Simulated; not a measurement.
## Mg: the effect of target pressure

Crystal: Mg.

```xyz
4
Lattice="3.1768 0.0000 0.0000 -1.5884 2.7512 0.0000 0.0000 0.0000 10.3189" Properties=species:S:1:pos:R:3 pbc="T T T"
Mg    1.5884    0.9171    7.7391
Mg    0.0000    0.0000    5.1594
Mg    0.0000    1.8341    2.5797
Mg    0.0000    0.0000    0.0000
```

Alike in all runs:

| Quantity | Value |
| --- | --- |
| Program | unnamed code |
| Task | relaxation of cell and atoms |
| Functional | PBEsol |
| Potentials or basis | all-electron LAPW, scalar-relativistic |
| Basis error allowed | 0.002 eV/atom |
| k mesh | 10 × 10 × 3 |
| Occupations | fermi-dirac, width 0.05 eV |
| Spin | no spin polarisation |

Each run relaxes the cell or the atoms first.

```tsv
target pressure	relaxed volume (Å³/atom)
0 GPa	22.65
5 GPa	20.30
10 GPa	18.74
20 GPa	?
30 GPa	15.38
```

**Question.** What does the run with target pressure 20 GPa give?

**Answer.** Relaxed volume 16.73 Å³/atom.

Worked out: In Murnaghan's law V^(-B') rises as a straight line in P. The other rows fit best with B' = 3.4, V0 = 22.67 Å³/atom and B0 = 37 GPa, which gives 16.70 Å³/atom at 20 GPa, against the run's 16.73.

Caveats: the volume moved by over 15 % (some runs).

Run times: 5 timed runs behind this (PBEsol cell relaxation; inputs of 4 atoms) needed 8.1 to 13 s of wall time each (median 9.7 s), on 2 threads of Intel Xeon Platinum 8375C (Ice Lake). Launch command: `dft run input.yaml --threads 2 --pin off --max-ram 8192MiB --backend cpu --events-out ev --progress --plain --runs-dir out`. The hosts were shared, and the program was a development build.
